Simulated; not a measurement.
**CsFe2As2 under changes of volume**

One of the cells (21.587 Å³/atom); the others are scaled copies at fixed shape and fractional positions:

```
Cs As Fe
1.0
    -1.83584    1.83584    8.00644
     1.83584   -1.83584    8.00644
     1.83584    1.83584   -8.00644
Cs As Fe
1 2 2
Direct
  0.00000 0.00000 0.00000
  0.34437 0.34437 0.00000
  0.65563 0.65563 0.00000
  0.25000 0.75000 0.50000
  0.75000 0.25000 0.50000
```

The cell is a database's computed one.

- Program: an electronic-structure code
- Functional: PBE
- Potentials or basis: built-in PAW
- Cutoff: 420 eV (not typed: the program's choice for these potentials)
- k mesh: 10 × 10 × 10
- Occupations: fermi-dirac, width 0.05 eV
- Spin: collinear spin, ferromagnetic start
- Starting moments: [0.0, 0.0, 0.0, 3.0, 3.0] μB

```tsv
volume (Å³/atom)	energy over the lowest point (meV/atom)	pressure (GPa)	moment (μB per cell)	largest force (eV/Å)
20.292	19.68	5.3	1.86	0.083
20.724	8.24	3.3	1.93	0.143
21.155	1.91	1.5	2.01	0.336
21.587	0.00	-0.1	2.11	0.502
22.019	2.04	-1.5	2.20	0.653
22.451	7.66	-2.7	2.29	0.790
22.882	?	?	?	?
```

Q: What does the run at 22.882 Å³/atom give?

A: Energy over the lowest point 16.46 meV/atom; pressure -3.8 GPa; moment 2.37 μB per cell; largest force 0.911 eV/Å.

Worked out: A Birch-Murnaghan fit of order 3 (a polynomial in V^(-2/3)) to the other rows has its minimum at 21.57 Å³/atom with B0 = V·E''(V) = 74 GPa and B' = 5.0 at fixed shape and positions, which overstates the stiffness. It gives 16.36 meV/atom at 22.882 Å³/atom, against the run's 16.46, and -dE/dV = -3.8 GPa, against -3.8. A parabola through the other rows of the moment, of slope 0.243 μB per Å³/atom there, extrapolates to 2.40 μB, against the run's 2.37.

Energies are extrapolated to zero smearing.

Caveats: only a ferromagnetic start was run, and an antiferromagnetic order may lie lower in energy.

Timing: 7 timed runs behind this (PBE single point; inputs of 5 atoms) took 39 to 59 s of wall time each (median 46 s), on 2 threads of Arm Neoverse V2. Launch command: `dft run input.yaml --threads 2 --pin off --max-ram 5120MiB --backend cpu --events-out ev --progress --plain --runs-dir out`. The hosts were shared, so the times are rough. The program was a development build.
